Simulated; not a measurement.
**LuTe: pressure against volume**

An exercise on one series of results from a longer session: the logs are not shown, and one member is left open.

Computed with an electronic-structure code (DFT PBE, scalar-relativistic, unless a step's input says otherwise).

## The structure to begin with

The structure is cubic, space group Fm-3m (No. 225). The conventional cell has a = 5.961 Å, b = 5.961 Å, c = 5.961 Å, α = 90.00°, β = 90.00°, γ = 90.00°. Lu (site symmetry m-3m) is surrounded by 6 Te at 2.98 Å. Around Te (site symmetry m-3m) lie 6 Lu at 2.98 Å.

Structure file:

```
Lu Te
1.0
     0.00000    2.98050    2.98050
     2.98050    0.00000    2.98050
     2.98050    2.98050    0.00000
Lu Te
1 1
Direct
  0.00000 0.00000 0.00000
  0.50000 0.50000 0.50000
```

The structure is an experimental refinement, used without relaxation.

Atoms are numbered in the order of the input: Lu1, Te2.

The first run:

Input file input.yaml:

```yaml
crystal:
  lattice:
    - [0.0, 2.940218035, 2.940218035]
    - [2.940218035, 0.0, 2.940218035]
    - [2.940218035, 2.940218035, 0.0]
  atoms:
    - { symbol: Lu, position: [0.0, 0.0, 0.0] }
    - { symbol: Te, position: [0.5, 0.5, 0.5] }
kpoints:
  mp_grid: { grid: [12, 12, 12] }
scf:
  occupations: { method: fermi_dirac, width: 0.03 }
hamiltonian:
  xc: pbe
  pseudopotentials: { kind: all_electron, lapw: { basis_error: 0.001 } }
output:
  forces: true
  stress: true
  eigenvalues: true
```

On the command line:

```bash
dft run input.yaml --threads 1 --pin off --max-ram 2048MiB --backend cpu --events-out ev --progress --plain --runs-dir out
```

Steps of the session up to this table: Volume × 0.96, LAPW; Volume × 0.96, PAW; Volume × 0.96, crystal datasets; Volume × 0.98, LAPW; Volume × 0.98, PAW; Volume × 1.02, LAPW; Volume × 1.02, PAW; Volume × 1.04, LAPW; Volume × 1.04, PAW; Volume × 1.04, crystal datasets.

One table of the session follows, with a row left open; its other results are not shown here.

| method | volume (Å³/atom) | pressure (GPa) |
| --- | --- | --- |
| LAPW | 25.418 | 6.52 |
| LAPW | 25.947 | 4.68 |
| LAPW | 26.477 | 3.02 |
| LAPW | 27.006 | ? |
| LAPW | 27.536 | 0.20 |
| PAW | 25.418 | 6.51 |
| PAW | 25.947 | 4.67 |
| PAW | 26.477 | 3.01 |
| PAW | 27.006 | 1.52 |
| PAW | 27.536 | 0.19 |
| crystal datasets | 25.418 | 6.52 |
| crystal datasets | 26.477 | 3.02 |
| crystal datasets | 27.536 | 0.19 |

Q: Estimate the row for LAPW, 27.006 from the others.

The run gave: pressure (GPa): 1.53. In the column «pressure (GPa)» it lies between PAW, 27.006 (1.52) and PAW, 26.477 (3.01).

Limits of these values: Warnings in the runs' records: gradients without spin orbit, crystal datasets made.

Time and hardware: 13 timed runs behind this (inputs of 2 atoms) took 5.1 to 27 s of wall time each (median 16 s), on one thread of Intel Xeon 6975P-C (Granite Rapids). The hosts were shared with other jobs. The program was a development build.
